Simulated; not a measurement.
All numbers below come from an electronic-structure code, DFT PBE, scalar-relativistic, plane waves, PAW. Settings: cutoff 420 eV, Γ-centred meshes spaced at most about 0.3 Å⁻¹, and about 0.25 Å⁻¹ or finer for metals (2π included), Gaussian smearing. Spin is collinear in cells that carry moments; the others ran without spin or lost their moments.

Each guess is relaxed in cell and atoms at zero pressure, on a coarse mesh first where it starts far from rest and then on a converged one. The steps can't lower the symmetry of the start, but it can rise. Energies are static (0 K, no zero-point motion).

Two unrelaxed guesses for TiAl₂:

A.

```yaml
crystal:
  lattice:
    - [4.62216, 0.00000, 0.00000]
    - [0.00000, 4.62216, 0.00000]
    - [0.00000, 0.00000, 4.62291]
  atoms:
    - { symbol: Ti, position: [0.00000, 0.00000, 0.50000] }
    - { symbol: Ti, position: [0.50000, 0.50000, 0.00000] }
    - { symbol: Al, position: [0.82035, 0.82035, 0.00000] }
    - { symbol: Al, position: [0.17965, 0.17965, 0.00000] }
    - { symbol: Al, position: [0.67965, 0.32035, 0.50000] }
    - { symbol: Al, position: [0.32035, 0.67965, 0.50000] }
```

B.

```yaml
crystal:
  lattice:
    - [3.73005, 0.00000, 0.00000]
    - [-1.86502, 3.23031, 0.00000]
    - [0.00000, 0.00000, 4.42145]
  atoms:
    - { symbol: Ti, position: [0.33333, 0.66667, 0.50000] }
    - { symbol: Al, position: [0.66667, 0.33333, 0.50000] }
    - { symbol: Al, position: [0.00000, 0.00000, 0.00000] }
```

Question: Do they relax into the same structure? If not, which is lower?

Answer: No. B ends lower, by 0.69 eV/atom. A: P4_2/mnm at 16.5 Å³/atom → P4_2/mnm at 23.3 Å³/atom; B: P-6m2 at 17.8 Å³/atom → P-6m2 at 16.8 Å³/atom. Counting all near atoms (those within 1.25 times the shortest distance at each site; a slash parts the counts of unlike sites), the end of A has Ti 6, Al 4 and the end of B has Ti 11, Al 11/14. End of A. Conventional cell: a = 5.361 Å, c = 4.868 Å. Around Ti lie 2 Al at 2.56 Å and 4 Al at 2.73 Å; around Al lie 1 Al at 2.47 Å, 1 Ti at 2.56 Å and 2 Ti at 2.73 Å. End of B. Conventional cell: a = 4.543 Å, c = 2.824 Å. Al on its first site is surrounded by 3 Ti at 2.62 Å and 8 Al at 2.82–2.98 Å; around Al on its second site lie 8 Al at 2.82–2.98 Å and 6 Ti at 2.98 Å; Ti is surrounded by 3 Al at 2.62 Å, 2 Ti at 2.82 Å and 6 Al at 2.98 Å.

Ends held by symmetry can be saddle points. Neither end is the lowest form computed: that has Ti and Al ordered on fcc sites, space group I4_1/amd (No. 141), is reached from a Materials Project cell and lies 0.47 eV/atom below the better end. Even the lowest of the cells shown lies +0.04 eV/atom against the elements. The magnetic state reached may not be the lowest. Some types were kept out of the candidates beforehand, so the set may lack a known form.
